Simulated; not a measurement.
This input for LaNi4B was spoiled on purpose:

```yaml
crystal:
  lattice:
    - [5.106626589953, 0.0, 0.0]
    - [-2.553313294977, 4.422468354541, 0.0]
    - [0.0, 0.0, 7.0146848962]
  atoms:
    - { symbol: La, position: [0.0, 0.0, 0.5] }
    - { symbol: La, position: [0.0, 0.0, 0.0] }
    - { symbol: Ni, position: [0.5, 0.0, 0.2951188417], spin: 0.8 }
    - { symbol: Ni, position: [0.5, 0.5, 0.2951188417], spin: 0.8 }
    - { symbol: Ni, position: [0.0, 0.5, 0.2951188417], spin: 0.8 }
    - { symbol: Ni, position: [0.0, 0.5, 0.7048811583], spin: 0.8 }
    - { symbol: Ni, position: [0.5, 0.5, 0.7048811583], spin: 0.8 }
    - { symbol: Ni, position: [0.5, 0.0, 0.7048811583], spin: 0.8 }
    - { symbol: Ni, position: [0.3333333333333, 0.6666666666667, 0.0], spin: 0.8 }
    - { symbol: Ni, position: [0.6666666666667, 0.3333333333333, 0.0], spin: 0.8 }
    - { symbol: B, position: [0.3333333333333, 0.6666666666667, 0.5] }
    - { symbol: B, position: [0.6666666666667, 0.3333333333333, 0.5] }
basis:
  ecutwfc: 420
  ecutrho_ratio: 4
kpoints:
  mp_grid: { grid: [6, 6, 4] }
hamiltonian:
  xc: pbe
scf:
  Occupations: { method: gaussian, width: 0.05 }
  max_iter: 100
output:
  forces: true
  stress: true
magnetization:
  spin_polarized: true
```

Launched as:
```sh
dft run input.yaml --threads 4 --pin off --max-ram 8192MiB --backend cpu --events-out ev --progress --plain --runs-dir out
```

**Question.** What is wrong with it?

**Answer.** A misspelt key. Against the sound input: scf.occupations: "occupations" → "Occupations" (the cap on iterations is only a precaution).

What the program printed:

```
Error: YAML parse error: error: line 27 column 3: unknown field `Occupations`, expected one of max_iter, algorithm, n_extra_bands, self_checks, convergence, lower_state_search, omitted_lower_state_checks, lower_solution_reach, mixing, occupations, eigensolver, initial_density, exx
  --> <input>:27:3
   |
```

The input was refused before any iteration. Cost: 0.02 s on 4 threads of Intel(R) Xeon(R) 6975P-C (Granite Rapids) (shared host), peak memory 0.028 GiB. The run before the change (PBE, 420 eV, 6×6×4 mesh) gave:

| run | P (GPa) | gap on the mesh (eV) | cell moment (μB) | largest force component (eV/Å) |
| --- | --- | --- | --- | --- |
| sound | 0.0 | metal | 0.00 | 0.001 |

The two runs also differ in their start: the sound one had the moments 0.00, 0.00, 0.05, 0.05, 0.05, 0.05, 0.05, 0.05, 0.05, 0.05, 0.00, 0.00 μB typed, and went on from the state of an earlier run.

The chain of runs began from a cell as deposited in COD, expanded in volume. The relaxed cell keeps the space group but stands far from the database's in volume, proportions or bond lengths, so the results may not describe the measured structure. The database's entry of this formula in the relaxed cell's space group, P6/mmm, has axes of 5.232 × 5.232 × 7.036 Å and 13.90 Å³/atom (2005), the relaxed one 5.107 × 5.107 × 7.015 Å and 13.20.
